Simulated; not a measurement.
Notes on ZrSiS

```
Si S Zr
1.0
     3.52059    0.00000    0.00000
     0.00000    3.52059    0.00000
     0.00000    0.00000    8.00314
Si S Zr
2 2 2
Cartesian
  0.0000 0.0000 0.0000
  1.7603 1.7603 0.0000
  0.0000 1.7603 4.9780
  1.7603 0.0000 3.0252
  0.0000 1.7603 2.1689
  1.7603 0.0000 5.8343
```

Method: PBEsol, no spin polarisation; PAW, plane waves to 420 eV, 7×7×3 Γ-centred mesh, methfessel-paxton occupations (width 0.0577 eV), atoms fixed.

- At the Fermi level: It is a metal, with about 0.33 states/eV a cell as the mean within 0.25 eV of the Fermi level, mostly Zr d (66 %) and Si p (14 %).
- Formation energy: -1.34 eV an atom against the elements' usual phases (free molecules for gases, crystals otherwise, with no correction for O₂ or N₂), so it is bound against them; other compounds may still compete. Relaxing would lower it.
- Charges: Bader charges in e: Zr +1.64, Si -0.52, S -1.12. In the mean Zr gives up most and S takes most.
- Forces: The largest is on S3 (and as large on other atoms): 0.11 eV/Å, components (0.00, 0.00, -0.11). It makes 109° with the line to a nearest neighbour, Zr6 at 2.63 Å.

Origin: a database entry at a rescaled volume.

Timing: the run behind this (6 atoms in its input) needed 48 s (wall time) on one thread (processor not recorded). The program was a development build.
